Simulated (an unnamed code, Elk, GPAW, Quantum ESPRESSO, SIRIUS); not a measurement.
Cu: equilibrium volume by level of theory

The structure is cubic, space group Fm-3m (No. 225). The conventional cell has a = 3.615 Å, b = 3.615 Å, c = 3.615 Å, α = 90.00°, β = 90.00°, γ = 90.00°. Around Cu (site symmetry m-3m) lie 12 Cu at 2.56 Å.

| rung | level | program and potentials | cutoff (eV) | k mesh | smearing | task | core time | chip | equilibrium volume (Å³/atom) | miss | notes |
| --- | --- | --- | --- | --- | --- | --- | --- | --- | --- | --- | --- |
| GGA + dispersion | revPBE+D3(BJ) | unnamed code, all-electron LAPW, scalar-relativistic | - | 13 × 13 × 13 | fermi-dirac 0.05 | relaxation of cell and atoms | 16 s | Intel Xeon Platinum 8488C Sapphire Rapids | 10.99 | -6.9 % | - |
| GGA + dispersion | revPBE+D3(zero damping) | GPAW, the program's PAW data sets (release 1.2.1) made for this functional | 600 | 13 × 13 × 13 | fermi-dirac 0.05 | equation of state | - | AMD EPYC 9R45 Zen 5 | (a) | ? | - |
| GGA + dispersion | PBE+D4 | GPAW, GPAW PAW data sets (gpaw-data 1.2.1) | 600 | 13 × 13 × 13 | fermi-dirac 0.05 | equation of state | - | AMD EPYC 9R45 Zen 5 | 11.52 | -2.5 % | - |
| GGA | revPBE | GPAW, the program's PAW data sets (release 1.2.1) made for this functional | 600 | 13 × 13 × 13 | fermi-dirac 0.05 | equation of state | - | Intel Xeon Platinum 8488C Sapphire Rapids | 12.42 | +5.2 % | - |
| GGA | AM05 | GPAW, PAW data sets generated for this functional | 600 | 13 × 13 × 13 | fermi-dirac 0.05 | equation of state | - | INTEL XEON PLATINUM 8581C Emerald Rapids | 11.43 | -3.2 % | - |
| GGA | PBEsol | GPAW, PAW data sets generated for this functional | 600 | 13 × 13 × 13 | fermi-dirac 0.05 | equation of state | - | Intel Xeon Platinum 8375C Ice Lake | 11.46 | -3.0 % | far from this level's other runs, cause not traced |
| GGA | SOGGA | GPAW, PAW data sets generated for this functional | 600 | 13 × 13 × 13 | fermi-dirac 0.05 | equation of state | - | Arm Neoverse V1 | 11.44 | -3.1 % | - |
| GGA | PBE | Quantum ESPRESSO, GBRV 1.5 PBE | 612 | 13 × 13 × 13 | fermi-dirac 0.05 | equation of state | - | Intel Xeon Skylake/Cascade Lake | 11.97 | +1.4 % | - |
| GGA + dispersion | PBE+D3(BJ) | SIRIUS, all-electron FP-LAPW, apw+lo standard | - | 13 × 13 × 13 | fermi-dirac 0.05 | equation of state | - | Arm Neoverse V2 | 11.29 | -4.4 % | - |
| GGA + dispersion | PBE+D3(zero damping) | SIRIUS, all-electron FP-LAPW, apw+lo standard | - | 13 × 13 × 13 | fermi-dirac 0.05 | equation of state | - | Arm Neoverse V2 | 11.29 | -4.4 % | - |
| GGA | PBE | SIRIUS, all-electron FP-LAPW, apw+lo standard | - | 13 × 13 × 13 | fermi-dirac 0.05 | equation of state | - | Arm Neoverse V2 | 11.92 | +0.9 % | - |
| GGA + dispersion | PBE+D4 | SIRIUS, all-electron FP-LAPW, apw+lo standard | - | 13 × 13 × 13 | fermi-dirac 0.05 | equation of state | - | Arm Neoverse V2 | (b) | ? | - |
| GGA | PBEsol | SIRIUS, PseudoDojo 0.4.1 PBEsol standard (scalar relativistic) | 1254 | 13 × 13 × 13 | fermi-dirac 0.05 | equation of state | - | AMD EPYC 7R43 Zen 3 | 11.29 | -4.4 % | - |
| GGA | PBEsol | Elk, all-electron APW+lo, large basis | - | 13 × 13 × 13 | fermi-dirac 0.05 | equation of state | - | AMD EPYC 7R43 Zen 3 | (c) | ? | - |

Times are single runs on shared hosts, so they are rough; meshes, cutoffs and the tasks' sizes weigh on the time. All rows: no spin polarisation. Smearing widths are in eV. For a metal such meshes aren't converged. Meshes are those of the run's cell of 1 atom unless a note names another. Relaxations start from the cell shown or near it and stop with a little pressure left. Misses use the values as printed. Runs on faulty files, with rough fits or with known faults for this quantity aren't shown. No row holds spin-orbit coupling.

Measured: 11.81 Å³/atom at 298 K (a printed reference work). The runs are for a static lattice.

Q: Estimate the values left out from the other rows.

A: (a) 11.16 Å³/atom, miss -5.5 %; (b) 11.38 Å³/atom, miss -3.6 %; (c) 11.30 Å³/atom, miss -4.3 %.

Quantum ESPRESSO was version 7.5.
